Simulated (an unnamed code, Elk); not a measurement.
Band table of BeS

```
Be S
1.0
     0.00000    2.42500    2.42500
     2.42500    0.00000    2.42500
     2.42500    2.42500    0.00000
Be S
1 1
Direct
  0.00000 0.00000 0.00000
  0.75000 0.75000 0.75000
```

Atom numbers follow the list: Be1, S2.

The cell is COD entry 9008836, as deposited and not checked against the literature; nothing was relaxed. It is an old determination, and later ones may differ.

The calculation used Elk 11.2.3 with local patches, DFT, PBE, all-electron APW+lo, Dirac cores, scalar-relativistic bands.

Numerical set-up: a Γ-centred 9×9×9 k mesh, Fermi–Dirac smearing of 0.0272 eV, R·Kmax = 8 on the mean sphere radius, lmax = 10, no spin polarisation; Elk's stock basis has no local orbital for empty d or f shells, so empty levels can lie too high; the unnamed code's LAPW agrees with Elk's plain run of this crystal within 0.15 eV in the gap (where the two part, Elk's levels and gaps are left out).

Path points, in fractions of the reciprocal vectors: Γ (0.000, 0.000, 0.000), X (-0.500, -0.500, 0.000), U (-0.375, -0.375, 0.250), K (-0.375, 0.000, 0.375), L (0.000, 0.000, 0.500), W (-0.500, -0.250, 0.250). Levels in eV from the valence-band top; bands 1 to 8, counted from the lowest band of the run. The gap is 3.12 eV, indirect from Γ to X (-0.5, -0.5, 0).

```
# k(1/Å) point b1 b2 b3 b4 b5 b6 b7 b8
0.000 Γ -13.69 0.00 0.00 0.00 5.72 5.72 5.72 5.89
0.185 - -13.61 -0.36 -0.22 -0.22 5.50 6.06 6.06 6.39
0.370 - -13.38 -1.20 -0.73 -0.73 5.16 6.95 6.95 7.17
0.555 - -13.02 -2.22 -1.33 -1.33 4.72 7.10 8.16 8.16
0.740 - -12.57 -3.24 -1.87 -1.87 4.22 6.21 9.54 9.54
0.925 - -12.09 -4.13 -2.29 -2.29 3.69 5.48 10.98 10.98
1.110 - -11.69 -4.78 -2.55 -2.55 3.28 5.08 12.31 12.31
1.296 X -11.54 -5.02 -2.64 -2.64 3.12 4.96 12.96 12.96
1.448 - -11.53 -4.96 -2.91 -2.59 3.40 5.23 12.61 12.73
1.601 - -11.52 -4.80 -3.51 -2.44 3.91 6.14 11.75 12.18
1.754 U -11.55 -4.55 -4.10 -2.19 4.39 7.62 10.72 11.53
1.912 - -11.57 -4.56 -4.03 -2.30 4.90 8.12 9.72 10.86
2.071 - -11.58 -4.63 -3.75 -2.61 5.96 7.75 9.19 10.10
2.230 - -11.58 -4.63 -3.75 -2.61 5.96 7.75 9.19 10.10
2.388 - -11.57 -4.56 -4.03 -2.30 4.90 8.12 9.72 10.86
2.547 K -11.55 -4.55 -4.10 -2.19 4.39 7.62 10.72 11.53
2.719 - -11.67 -4.60 -4.05 -1.83 4.94 9.35 9.57 10.61
2.890 - -11.93 -4.63 -3.52 -1.41 5.53 8.54 9.15 9.66
3.062 - -12.31 -4.25 -2.87 -0.98 6.09 7.67 8.13 9.10
3.234 - -12.73 -3.53 -2.14 -0.59 6.38 6.97 7.32 8.73
3.406 - -13.12 -2.56 -1.39 -0.30 6.17 6.43 6.80 8.40
3.577 - -13.43 -1.46 -0.70 -0.12 5.84 6.04 6.36 7.56
3.749 - -13.62 -0.46 -0.19 -0.03 5.67 5.80 5.95 6.45
3.921 Γ -13.69 0.00 0.00 0.00 5.72 5.72 5.72 5.89
4.108 - -13.61 -0.60 -0.09 -0.09 5.66 5.89 5.89 6.56
4.295 - -13.38 -1.89 -0.33 -0.33 5.63 6.30 6.30 7.90
4.482 - -13.02 -3.30 -0.60 -0.60 5.59 6.64 6.64 9.32
4.669 - -12.60 -4.56 -0.83 -0.83 5.55 6.73 6.73 10.44
4.856 - -12.23 -5.45 -0.98 -0.98 5.53 6.67 6.67 11.07
5.043 L -12.08 -5.79 -1.03 -1.03 5.51 6.63 6.63 11.24
5.196 - -12.04 -5.73 -1.32 -1.13 5.76 6.53 6.90 11.27
5.348 - -11.95 -5.55 -2.00 -1.40 6.11 6.40 7.84 11.11
5.501 - -11.80 -5.25 -2.77 -1.84 6.15 6.65 9.26 10.69
5.654 - -11.65 -4.86 -3.44 -2.39 6.23 7.10 9.61 10.44
5.806 - -11.53 -4.43 -3.86 -2.97 6.41 7.67 9.04 9.43
5.959 W -11.48 -4.25 -3.87 -3.34 6.52 8.24 8.51 8.99
6.121 - -11.49 -4.50 -3.56 -3.26 5.61 7.16 9.58 10.20
6.283 - -11.51 -4.78 -3.13 -3.02 4.37 6.03 11.23 11.64
6.445 - -11.53 -4.96 -2.78 -2.76 3.46 5.24 12.52 12.65
6.607 X -11.54 -5.02 -2.64 -2.64 3.12 4.96 12.96 12.96
```

Wall-clock times with 2 atoms in the input: unnamed code, 6 s on one thread of Intel Xeon 6975P-C (Granite Rapids). Time covers all that its run computed. Some hosts were shared, so the times are rough. The unnamed code was a development build.
